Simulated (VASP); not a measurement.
# Find the fault: GaP, bands with their orbital characters

GaP, F-43m (no. 216), 2 atoms in the cell. PBE, projected bands; PAW potentials Ga_d, P (PBE set).

The run ends normally, but its results are wrong: orbital make-up of the valence top off by up to 0.684; orbital make-up of the conduction bottom off by up to 0.247.

The input:

INCAR:
```
SYSTEM = GaP
ALGO = Normal ; EDIFF = 1E-6
ENCUT = 500 ; GGA = PE
ISMEAR = 0 ; KPAR = 2
KPOINTS_OPT_MODE = 0 ; LASPH = .TRUE.
LCHARG = .FALSE. ; LORBIT = 11
LREAL = .FALSE. ; LWAVE = .FALSE.
NBANDS = 16 ; NELM = 120
PREC = Accurate ; SIGMA = 0.02
```

KPOINTS:
```
Automatic mesh
0
Gamma
  7 7 7
  0 0 0
```

KPOINTS_OPT:
```
path GXWKGLUWLK,UX
10
line-mode
reciprocal
 0.0000000000  0.0000000000  0.0000000000  G
 0.5000000000  0.0000000000  0.5000000000  X

 0.5000000000  0.0000000000  0.5000000000  X
 0.5000000000  0.2500000000  0.7500000000  W

 0.5000000000  0.2500000000  0.7500000000  W
 0.3750000000  0.3750000000  0.7500000000  K

 0.3750000000  0.3750000000  0.7500000000  K
 0.0000000000  0.0000000000  0.0000000000  G

 0.0000000000  0.0000000000  0.0000000000  G
 0.5000000000  0.5000000000  0.5000000000  L

 0.5000000000  0.5000000000  0.5000000000  L
 0.6250000000  0.2500000000  0.6250000000  U

 0.6250000000  0.2500000000  0.6250000000  U
 0.5000000000  0.2500000000  0.7500000000  W

 0.5000000000  0.2500000000  0.7500000000  W
 0.5000000000  0.5000000000  0.5000000000  L

 0.5000000000  0.5000000000  0.5000000000  L
 0.3750000000  0.3750000000  0.7500000000  K

 0.6250000000  0.2500000000  0.6250000000  U
 0.5000000000  0.0000000000  0.5000000000  X
```

POSCAR:
```
GaP
1.0
    0.0000000000      2.7252500000      2.7252500000
    2.7252500000      0.0000000000      2.7252500000
    2.7252500000      2.7252500000      0.0000000000
Ga P
1 1
Direct
    0.0000000000      0.0000000000      0.0000000000
    0.7500000000      0.7500000000      0.7500000000
```

Commands:
```
cat potpaw_PBE.64/Ga_d/POTCAR potpaw_PBE.64/P/POTCAR > POTCAR
mpirun -np 2 vasp_std > vasp.out
```

## Answer

Cause: no diagonalisation at the extra k points. KPOINTS_OPT_MODE = 0 doesn't diagonalise at the extra k points, so their levels aren't eigenvalues.

Changes that mend it:
```
- KPOINTS_OPT_MODE = 0
```

The working inputs serve as the yardstick here. Their own meshes and cutoffs needn't be converged.

Timing: 3 timed runs behind this (inputs of 2 atoms) needed 4 s to 2 min of wall time each, on 2 MPI ranks of Intel Xeon 6975P-C (Granite Rapids). For example: PBE relaxation, 2 min. The hosts were shared, so the times are rough.
